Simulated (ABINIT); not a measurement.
# TaRu (P4/mmm) in ABINIT: a series of runs

One crystal, TaRu, is run at these levels: PBEsol; tasks: single point.

Everything below comes from runs of ABINIT 10.8.3 (patched build). Logs are shortened: lines on timing, memory, paths and dates and some standing lists are left out, and cuts for length are marked. The log counts tension as positive stress, the text compression.

## (1) The structure

It takes space group P4/mmm (No. 123, tetragonal). Conventional cell: a = 3.053 Å, b = 3.053 Å, c = 3.389 Å, α = 90.00°, β = 90.00°, γ = 90.00°. Ta (site symmetry 4/mmm) has 8 Ru at 2.74 Å and 4 Ta at 3.05 Å as nearest neighbours. Ru (site symmetry 4/mmm) is surrounded by 8 Ta at 2.74 Å and 4 Ru at 3.05 Å.

## (2) Single point, PBEsol

run.abi

```
# Pseudopotentials
pp_dirpath "./"
pseudos "Ta.upf, Ru.upf"

# Structure
acell 3.053 3.053 3.389 Angstrom
rprim
     1.0000000000     0.0000000000     0.0000000000
     0.0000000000     1.0000000000     0.0000000000
     0.0000000000     0.0000000000     1.0000000000
ntypat 2
znucl 73 44
natom 2
typat 1 2
xred
     0.5000000000     0.5000000000     0.5000000000
     0.0000000000     0.0000000000     0.0000000000

# Plane-wave basis
ecut 38.0

# k points
kptopt 1
ngkpt 7 7 6
nshiftk 1
shiftk 0.0 0.0 0.0

# Exchange and correlation
ixc -116133

# Bands and occupations
nband 19
occopt 3
tsmear 0.00183747

# SCF cycle
nstep 100
tolvrs 1.0e-10

# Output
iomode 3
prtwf 0
prteig 0
prtebands 0
enunit 2
prtden 1
prtvha 1
prtvclmb 1
prtpot 1
prtelf 1
```

Potentials or basis: PseudoDojo NC SR PBEsol v0.4.1 standard.

The run is started by

```console
abinit run.abi > log 2>&1
```

run.abo:

```text
.Version 10.8.3 of ABINIT
 Symmetries : space group P4/m m m (#123); Bravais tP (primitive tetrag.)
================================================================================
 Values of the parameters that define the memory need of the present run
     intxc =       0    ionmov =       0      iscf =       7    lmnmax =       8
     lnmax =       8     mgfft =      36  mpssoang =       4    mqgrid =    3001
     natom =       2  nloc_mem =       1    nspden =       1   nspinor =       1
    nsppol =       1      nsym =      16    n1xccc =    2501    ntypat =       2
    occopt =       3   xclevel =       2
       mpw =        2412          nfft =       46656          nkpt =          40
================================================================================
================================================================================

--------------------------------------------------------------------------------
------------- Echo of variables that govern the present computation ------------
--------------------------------------------------------------------------------
 -outvars: echo values of preprocessed input variables --------
            acell      5.7693338624E+00  5.7693338624E+00  6.4042818407E+00 Bohr
              amu      1.80947900E+02  1.01070000E+02
             ecut      3.80000000E+01 Hartree
           enunit           2
              ixc     -116133
         kptrlatt        7    0    0      0    7    0      0    0    6
          kptrlen      3.84256910E+01
            natom           2
            nband          19
            ngfft          36      36      36
             nkpt          40
            nstep         100
             nsym          16
           ntypat           2
           occopt           3
        prtebands           0
           prteig           0
           prtelf           1
           prtpot           1
         prtvclmb           1
           prtvha           1
            prtwf           0
          spgroup         123
           tolvrs      1.00000000E-10
           tsmear      1.83747000E-03 Hartree
            typat      1  2
           xangst      1.5265000000E+00  1.5265000000E+00  1.6945000000E+00
                       0.0000000000E+00  0.0000000000E+00  0.0000000000E+00
            xcart      2.8846669312E+00  2.8846669312E+00  3.2021409204E+00
                       0.0000000000E+00  0.0000000000E+00  0.0000000000E+00
             xred      5.0000000000E-01  5.0000000000E-01  5.0000000000E-01
                       0.0000000000E+00  0.0000000000E+00  0.0000000000E+00
            znucl       73.00000   44.00000

================================================================================

 chkinp: Checking input parameters for consistency.

================================================================================
== DATASET  1 ==================================================================

--- !DatasetInfo
iteration_state: {dtset: 1, }
dimensions: {natom: 2, nkpt: 40, mband: 19, nsppol: 1, nspinor: 1, nspden: 1, mpw: 2412, }
cutoff_energies: {ecut:  38.0, pawecutdg:  -1.0, }
electrons: {nelect:   2.90000000E+01, charge:   0.00000000E+00, occopt:   3.00000000E+00, tsmear:   1.83747000E-03, }
meta: {optdriver: 0, ionmov: 0, optcell: 0, iscf: 7, paral_kgb: 0, }
...

 Real(R)+Recip(G) space primitive vectors, cartesian coordinates (Bohr,Bohr^-1):
 R(1)=  5.7693339  0.0000000  0.0000000  G(1)=  0.1733302  0.0000000  0.0000000
 R(2)=  0.0000000  5.7693339  0.0000000  G(2)=  0.0000000  0.1733302  0.0000000
 R(3)=  0.0000000  0.0000000  6.4042818  G(3)=  0.0000000  0.0000000  0.1561455
 Unit cell volume ucvol=  2.1316789E+02 bohr^3
 Angles (23,13,12)=  9.00000000E+01  9.00000000E+01  9.00000000E+01 degrees

 getcut: wavevector=  0.0000  0.0000  0.0000  ngfft=  36  36  36
         ecut(hartree)=     38.000   => boxcut(ratio)=   2.02570

--- Pseudopotential description ------------------------------------------------
- pspini: atom type   1  psp file is ./Ta.upf
12 -116133 3 -1 1432                          pspcod,pspxc,lmax,lloc,mmax
     nproj     2     2     2     2

- pspini: atom type   2  psp file is ./Ru.upf
12 -116133 2 -1 1584                          pspcod,pspxc,lmax,lloc,mmax
     nproj     2     2     2     0

   1.21659912E+03                                ecore*ucvol(ha*bohr**3)
--------------------------------------------------------------------------------

================================================================================

--- !BeginCycle
iteration_state: {dtset: 1, }
solver: {iscf: 7, nstep: 100, nline: 4, wfoptalg: 0, }
tolerances: {tolvrs: 1.00E-10, }
...

     iter   Etot(hartree)      deltaE(h)  residm     vres2
 ETOT  1  -165.86713284946    -1.659E+02 2.216E-01 7.196E+02
 ETOT  2  -164.70392379452     1.163E+00 6.558E-02 6.972E+03
 ETOT  3  -166.11312845104    -1.409E+00 6.896E-03 6.752E+01
 ETOT  4  -166.12770365789    -1.458E-02 7.259E-02 1.352E+00
 ETOT  5  -166.12798863261    -2.850E-04 1.694E-03 1.400E-02
 ETOT  6  -166.12799204219    -3.410E-06 1.299E-03 2.126E-03
 ETOT  7  -166.12799243943    -3.972E-07 1.068E-03 2.926E-05
 ETOT  8  -166.12799244437    -4.940E-09 1.154E-03 1.056E-06
 ETOT  9  -166.12799244455    -1.835E-10 8.314E-04 6.393E-09
 ETOT 10  -166.12799244455    -3.126E-12 8.726E-04 7.279E-11

 At SCF step   10       vres2   =  7.28E-11 < tolvrs=  1.00E-10 =>converged.

 Compute ELF
--------------------------------------------------------------------------------

 Compute kinetic energy density

 Compute gradient of the electron density
 Electron Localization Function (ELF) [min:0;max:1]
)     Maximum=    8.4005E-01  at reduced coord.    0.5000    0.6389    0.6111
)     Minimum=    1.0920E-07  at reduced coord.    0.0000    0.0000    0.0000
   Integrated=    7.6811E+01

--------------------------------------------------------------------------------
 End of ELF section

 Cartesian components of stress tensor (hartree/bohr^3)
  sigma(1 1)=  1.83193510E-04  sigma(3 2)=  0.00000000E+00
  sigma(2 2)=  1.83193510E-04  sigma(3 1)=  0.00000000E+00
  sigma(3 3)=  2.41756677E-04  sigma(2 1)=  0.00000000E+00

--- !ResultsGS
iteration_state: {dtset: 1, }
comment   : Summary of ground state results
lattice_vectors:
- [  5.7693339,   0.0000000,   0.0000000, ]
- [  0.0000000,   5.7693339,   0.0000000, ]
- [  0.0000000,   0.0000000,   6.4042818, ]
lattice_lengths: [   5.76933,    5.76933,    6.40428, ]
lattice_angles: [ 90.000,  90.000,  90.000, ] # degrees, (23, 13, 12)
lattice_volume:   2.1316789E+02
convergence: {deltae: -3.126E-12, res2:  7.279E-11, residm:  8.726E-04, diffor: null, }
etotal    :  -1.66127992E+02
entropy   :   0.00000000E+00
fermie    :   5.86518227E-01
cartesian_stress_tensor: # hartree/bohr^3
- [  1.83193510E-04,   0.00000000E+00,   0.00000000E+00, ]
- [  0.00000000E+00,   1.83193510E-04,   0.00000000E+00, ]
- [  0.00000000E+00,   0.00000000E+00,   2.41756677E-04, ]
pressure_GPa:  -5.9641E+00
xred      :
- [  5.0000E-01,   5.0000E-01,   5.0000E-01, Ta]
- [  0.0000E+00,   0.0000E+00,   0.0000E+00, Ru]
cartesian_forces: # hartree/bohr
- [ -0.00000000E+00,  -0.00000000E+00,  -0.00000000E+00, ]
- [ -0.00000000E+00,  -0.00000000E+00,  -0.00000000E+00, ]
force_length_stats: {min:   0.00000000E+00, max:   0.00000000E+00, mean:   0.00000000E+00, }
...

 Integrated electronic density in atomic spheres:
 ------------------------------------------------
 Atom  Sphere_radius  Integrated_density
    1        2.00000          9.18513935
    2        2.00000         12.90061388
================================================================================

 ----iterations are completed or convergence reached----

 Mean square residual over all n,k,spin=   18.131E-07; max=  87.259E-05
 reduced coordinates (array xred) for    2 atoms
       0.500000000000      0.500000000000      0.500000000000
       0.000000000000      0.000000000000      0.000000000000
 rms dE/dt=  0.0000E+00; max dE/dt=  0.0000E+00; dE/dt below (all hartree)
    1       0.000000000000      0.000000000000      0.000000000000
    2       0.000000000000      0.000000000000      0.000000000000

 cartesian coordinates (angstrom) at end:
    1      1.52650000000000     1.52650000000000     1.69450000000000
    2      0.00000000000000     0.00000000000000     0.00000000000000

 cartesian forces (hartree/bohr) at end:
    1     -0.00000000000000    -0.00000000000000    -0.00000000000000
    2     -0.00000000000000    -0.00000000000000    -0.00000000000000
 frms,max,avg= 0.0000000E+00 0.0000000E+00   0.000E+00  0.000E+00  0.000E+00 h/b

 cartesian forces (eV/Angstrom) at end:
    1     -0.00000000000000    -0.00000000000000    -0.00000000000000
    2     -0.00000000000000    -0.00000000000000    -0.00000000000000
 frms,max,avg= 0.0000000E+00 0.0000000E+00   0.000E+00  0.000E+00  0.000E+00 e/A
 length scales=  5.769333862396  5.769333862396  6.404281840701 bohr
              =  3.053000000000  3.053000000000  3.389000000000 angstroms
 Fermi (or HOMO) energy (hartree) =   0.58652   Average Vxc (hartree)=  -0.51041
 Eigenvalues (hartree) for nkpt=  40  k points:
 kpt#   1, nband= 19, wtk=  0.00340, kpt=  0.0000  0.0000  0.0000 (reduced coord)
  -2.09420   -1.92891   -0.99358   -0.99040   -0.99040   -0.69383   -0.68911   -0.68911
   0.26464    0.36858    0.37718    0.49731    0.49731    0.52947    0.60091    0.64991
   0.74392    0.74812    0.74812
      occupation numbers for kpt#   1
   2.00000    2.00000    2.00000    2.00000    2.00000    2.00000    2.00000    2.00000
   2.00000    2.00000    2.00000    2.00000    2.00000    2.00000    0.00079    0.00000
   0.00000    0.00000    0.00000
 prteigrs : prtvol=0 or 1, do not print more k-points.

 Fermi (or HOMO) energy (eV) =  15.95997   Average Vxc (eV)= -13.88903
 Eigenvalues (   eV  ) for nkpt=  40  k points:
 kpt#   1, nband= 19, wtk=  0.00340, kpt=  0.0000  0.0000  0.0000 (reduced coord)
 -56.98595  -52.48818  -27.03661  -26.95024  -26.95024  -18.88019  -18.75151  -18.75151
   7.20111   10.02960   10.26367   13.53257   13.53257   14.40772   16.35169   17.68503
  20.24300   20.35731   20.35731
 prteigrs : prtvol=0 or 1, do not print more k-points.

--- !EnergyTerms
iteration_state     : {dtset: 1, }
comment             : Components of total free energy in Hartree
kinetic             :  4.96676062470023E+01
hartree             :  2.33320595202118E+01
xc                  : -3.16736833714992E+01
Ewald energy        : -1.28832618219827E+02
psp_core            :  5.70723450267268E+00
local_psp           : -9.65199092729302E+01
non_local_psp       :  1.21918314449959E+01
internal            : -1.66127479149374E+02
'-kT*entropy'       : -5.13295179499897E-04
total_energy        : -1.66127992444553E+02
total_energy_eV     : -4.52057296867815E+03
band_energy         : -1.21887725070761E+01
...

 Cartesian components of stress tensor (hartree/bohr^3)
  sigma(1 1)=  1.83193510E-04  sigma(3 2)=  0.00000000E+00
  sigma(2 2)=  1.83193510E-04  sigma(3 1)=  0.00000000E+00
  sigma(3 3)=  2.41756677E-04  sigma(2 1)=  0.00000000E+00

-Cartesian components of stress tensor (GPa)         [Pressure= -5.9641E+00 GPa]
- sigma(1 1)=  5.38973915E+00  sigma(3 2)=  0.00000000E+00
- sigma(2 2)=  5.38973915E+00  sigma(3 1)=  0.00000000E+00
- sigma(3 3)=  7.11272701E+00  sigma(2 1)=  0.00000000E+00

== END DATASET(S) ==============================================================
================================================================================

 -outvars: echo values of variables after computation  --------
            acell      5.7693338624E+00  5.7693338624E+00  6.4042818407E+00 Bohr
           etotal     -1.6612799244E+02
            fcart     -0.0000000000E+00 -0.0000000000E+00 -0.0000000000E+00
                      -0.0000000000E+00 -0.0000000000E+00 -0.0000000000E+00
           strten      1.8319351008E-04  1.8319351008E-04  2.4175667707E-04
                       0.0000000000E+00  0.0000000000E+00  0.0000000000E+00
           xangst      1.5265000000E+00  1.5265000000E+00  1.6945000000E+00
                       0.0000000000E+00  0.0000000000E+00  0.0000000000E+00
             xred      5.0000000000E-01  5.0000000000E-01  5.0000000000E-01
                       0.0000000000E+00  0.0000000000E+00  0.0000000000E+00
 Calculation completed.
```

Run time: 52 s. Hardware: 1 thread of Arm Neoverse V2, shared host; peak memory 0.09 GiB.

What came out:

```
Free energy                                           : -4520.5730 eV
Pressure                                              : -6.0 GPa
Band gap on the k mesh                                : none (metal or under the smearing width)
Valence electrons inside the program's atomic spheres : Ta 9.19; Ru 12.90
```

Levels at points of the mesh, in eV from the Fermi level:
```csv
k point,band 11,band 12,band 13,band 14,band 15,band 16,band 17,band 18
"(0.00, 0.00, 0.00)",-5.70,-2.43,-2.43,-1.55,0.39,1.73,4.28,4.40
"(0.00, 0.00, 0.50)",-3.95,-2.57,-1.89,-1.89,-0.88,-0.05,0.76,0.76
```

The run has no spin-orbit coupling, so splittings on Ta are missing.

## (3) Single point, PBEsol

run.abi

```
pp_dirpath "./"
pseudos "Ta.upf, Ru.upf"

acell 3*1.0 Angstrom
rprim
     3.0530000000     0.0000000000     0.0000000000
     0.0000000000     3.0530000000     0.0000000000
     0.0000000000     0.0000000000     3.3890000000
ntypat 2
znucl 73 44
natom 2
typat 1 2
xred
     0.5000000000     0.5000000000     0.5000000000
     0.0000000000     0.0000000000     0.0000000000

ecut 38.0

kptopt 1
ngkpt 7 7 6
nshiftk 1
shiftk 0.0 0.0 0.0

ixc -116133

nband 19
occopt 3
tsmear 0.05 eV

nstep 100
tolvrs 1.0e-10

iomode 3
prtwf 0
prtden 0
prteig 0
prtebands 0
enunit 1
```

Potentials or basis: PseudoDojo NC SR PBEsol v0.4.1 standard.

The run is started by

```console
mpirun --bind-to none -np 4 abinit run.abi > log 2>&1
```

Wall time 12 s (4 MPI ranks of Intel Xeon 6975P-C (Granite Rapids), shared host); peak memory 0.28 GiB.

It converged, with:

| Property | Result |
| --- | --- |
| Free energy | -4520.5730 eV |
| Pressure | -6.0 GPa |
| Band gap on the k mesh | none (metal or under the smearing width) |
| Valence electrons inside the program's atomic spheres | Ta 9.19; Ru 12.90 |

Stress tensor (GPa, compression positive):
```
-5.39  0.00  0.00
 0.00 -5.39  0.00
 0.00  0.00 -7.11
```

Levels at points of the mesh, in eV from the Fermi level:
```
           k point  band 12  band 13  band 14  band 15  band 16  band 17
(0.00, 0.00, 0.00)    -2.43    -2.43    -1.55     0.39     1.73     4.28
(0.00, 0.00, 0.50)    -2.57    -1.89    -1.89    -0.88    -0.05     0.76
```

The run has no spin-orbit coupling, so splittings on Ta are missing.
